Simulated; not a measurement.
**EuPtAs**

Method: PBE, scalar-relativistic; collinear spin; PAW, 420 eV, 10×10×10 k-mesh, Gaussian smearing of 0.05 eV. The datasets are the program's generated set soft_2.

```cif
data_structure
_symmetry_space_group_name_H-M 'P 1'
_symmetry_Int_Tables_number 1
_cell_length_a 8.1270
_cell_length_b 8.1270
_cell_length_c 8.1270
_cell_angle_alpha 149.841
_cell_angle_beta 149.841
_cell_angle_gamma 43.175
_cell_volume 135.13
loop_
_atom_site_label
_atom_site_type_symbol
_atom_site_fract_x
_atom_site_fract_y
_atom_site_fract_z
_atom_site_occupancy
As1 As 0.08106 0.08106 0.00000 1
As2 As 0.83106 0.33106 0.50000 1
Eu1 Eu 0.49971 0.49971 0.00000 1
Eu2 Eu 0.24971 0.74971 0.50000 1
Pt1 Pt 0.66631 0.16631 0.50000 1
Pt2 Pt 0.91631 0.91631 0.00000 1
```

The chain of runs began from a structure of the Materials Project database, expanded in volume; all values here are this work's own. Such entries can be computed or ordered models and not known phases.

The geometry is fixed. Moments are started on Eu in several ways. Signs follow the order of those atoms.

The starts:
- ferromagnetic
- no spin polarisation
- antiferromagnetic in the cell, signs +-

**Question.** Which start ends lowest?

**Answer.** Lowest: ferromagnetic, though «antiferromagnetic in the cell, signs +-» lies within 0.6 meV/atom, too near to part.

```
                                  start  largest typed moment (μB)  ΔE (meV/atom)  gap on the mesh (eV)  P (GPa)  final spin moments (μB)
                          ferromagnetic                       7.00            0.0                 metal      0.0                  Eu 6.68
                   no spin polarisation                       0.00         2306.7                 metal     -3.5                     none
antiferromagnetic in the cell, signs +-                       7.00            0.6                 metal      0.1           Eu 6.68, -6.68
```

One antiparallel order alone stands against the parallel one, so the ranking is far from complete.

The row without spin polarisation prices the pairing of the open shell's electrons, not a magnetic ordering energy.

Only orders that fit these small cells were tried, so the real crystal's order may be another.

Without a U the 4f levels of Eu lie too near the Fermi level, so their share of the states there, and what hangs on it, is overstated. Spin–orbit coupling, which matters for such heavy elements, is left out. Site moments are of spin, integrated over atomic spheres.

The Eu spin moment of 6.68 μB is the same in magnitude for parallel and antiparallel alignment, which points to a well-localised, half-filled 4f⁷ shell and hence to divalent Eu. The moment is set by exchange within the atom and hardly depends on how neighbouring spins are aligned. The 4f orbitals are too compact to overlap appreciably between Eu sites, so coupling probably runs through Eu 5d and the Pt–As conduction states. That would explain why reversing one sublattice changes the energy so little, and neither alignment can be called the ground state.

Removing the spin polarisation also shifts the pressure to -3.5 GPa, so the lattice would tend to contract. This suggests that 4f states, no longer split by exchange into filled and empty sets, take a larger part in bonding. The two magnetic orders, by contrast, have almost equal pressures, giving little sign of strong coupling between volume and spin alignment. A single energy difference between them cannot separate the exchange couplings of successive Eu neighbour shells.

Time and hardware: 5 of the runs behind this (inputs of 6 atoms) took 23 to 93 s of wall time each (median 57 s), on 4 threads of AMD EPYC 9R45 (Zen 5). Among them: PBE single point (3 runs), 23 to 57 s each; PBE cell relaxation, 90 s. Launch command: `dft run input.yaml --threads 4 --pin off --max-ram 7168MiB --backend cpu --events-out ev --progress --plain --runs-dir out`. The times give a sense of scale, and aren't a controlled comparison. The hosts were shared, so the times are rough. The program was a development build.
